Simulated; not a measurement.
# Band structure of BaGe

```
CELL_PARAMETERS angstrom
2.52850 -5.97100 0.00000
2.52850 5.97100 0.00000
0.00000 0.00000 4.29900
ATOMIC_POSITIONS crystal
Ba 0.86000 0.14000 0.75000
Ba 0.14000 0.86000 0.25000
Ge 0.56400 0.43600 0.75000
Ge 0.43600 0.56400 0.25000
```

Atoms are numbered in the order listed.

The cell is COD entry 2311050, as deposited and not checked against the literature; nothing was relaxed.

No spin–orbit coupling, which matters for the heavy atoms here.

Computed with DFT, PBE, all-electron LAPW, scalar-relativistic.

The runs use a Γ-centred 7×7×8 k mesh, Fermi–Dirac smearing of 0.05 eV, basis error target 0.5 meV/atom, no spin polarisation.

Points in fractions of the reciprocal vectors of this cell: Γ (0, 0, 0), Y (-0.5, 0.5, 0), C0 (-0.295, 0.705, 0), Σ0 (0.295, 0.295, 0), Z (0, 0, 0.5), A0 (0.295, 0.295, 0.5), E0 (-0.295, 0.705, 0.5), T (-0.5, 0.5, 0.5). The path joins them by straight lines in the order Γ–Y–C0–Σ0–Γ–Z–A0–E0–T; legs that retrace an earlier one aren't tabulated. Energies are in eV from the Fermi level.

**Question.** Is there a gap?

**Answer.** None at this level of theory (metallic, semimetallic, or a small gap that the functional closes).

**Question.** List the levels between -14 and 3 eV at the symmetry points.

**Answer.** 
Γ: -13.86, -13.47, -13.37, -13.36, -13.11, -13.07, -9.80, -5.96, -1.74, -1.52, -1.49, -0.60, 1.05, 1.39, 1.49, 2.22
Y: -13.71, -13.60, -13.38, -13.23, -13.22 (×2), -9.50, -5.98, -1.64, -1.58, -1.21, -0.62, -0.14, 1.43, 1.56, 1.93, 2.63, 2.90
C0: -13.96, -13.57, -13.51, -13.26, -13.16, -13.14, -9.24, -5.49, -2.61, -1.98, -1.19, -1.01, 0.55, 0.99, 1.57, 2.06, 2.63, 2.69
Σ0: -13.96, -13.57, -13.51, -13.26, -13.16, -13.14, -9.24, -5.49, -2.61, -1.98, -1.19, -1.01, 0.55, 0.99, 1.57, 2.06, 2.63, 2.69
Z: -13.67 (×2), -13.44 (×2), -13.35 (×2), -7.89 (×2), -2.27 (×2), -1.56 (×2), 0.24 (×2), 2.78 (×2)
A0: -13.80 (×2), -13.49 (×2), -13.23 (×2), -7.96 (×2), -2.40 (×2), -0.82 (×2), 0.74 (×2), 2.49 (×2)
E0: -13.80 (×2), -13.49 (×2), -13.23 (×2), -7.96 (×2), -2.40 (×2), -0.82 (×2), 0.74 (×2), 2.49 (×2)
T: -13.93 (×2), -13.35 (×2), -13.17 (×2), -7.76 (×2), -2.65 (×2), -1.16 (×2), 0.89 (×2), 1.68 (×2), 1.91 (×2)

Time and hardware: the run behind this (4 atoms in its input) needed 4.9 min (wall time) on one thread (processor not recorded). The program was a development build.
